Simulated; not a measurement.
MnPt (P4/mmm), a sublattice moved along a line

Theory: DFT PBEsol, scalar-relativistic, plane waves, PAW. Cutoff 420 eV, Γ-centred 20×20×18 k-points, Gaussian smearing of 0.15 eV. Spin–orbit coupling is left out, which matters for the heavy elements here. Collinear spins, started from moments 4.1, 0.5 μB in atom order; the magnetic state may not be the lowest. Energies are free energies at this smearing, counted from the undisturbed cell; pressure is positive in compression.

Reference structure (relaxed at this level; with this scan's settings it stands at -0.2 GPa; it needn't be the usual structure):

```yaml
crystal:
  lattice:
    - [2.87608, 0.00000, 0.00000]
    - [0.00000, 2.87608, 0.00000]
    - [0.00000, 0.00000, 3.48793]
  atoms:
    - { symbol: Mn, position: [0.00000, 0.00000, 0.00000] }
    - { symbol: Pt, position: [0.50000, 0.50000, 0.50000] }
```

Every Mn atom is moved by x along the Cartesian unit vector (0.000, 1.000, 0.000); the cell and all other atoms stay fixed. The cell is metallic on the mesh throughout.

Over the sampled range (-0.5000 to 0.3750), is the undisturbed cell the lowest point?

Yes, every other sampled point lies higher.

The scan:

```csv
x (Å),ΔE (meV/cell)
-0.5000,605.0
-0.2500,160.8
0.0000,0.0
0.3750,355.1
```

Cost: 4 runs of about 10 core-minutes in all, on Intel Xeon Platinum 8488C (Sapphire Rapids) (shared hosts).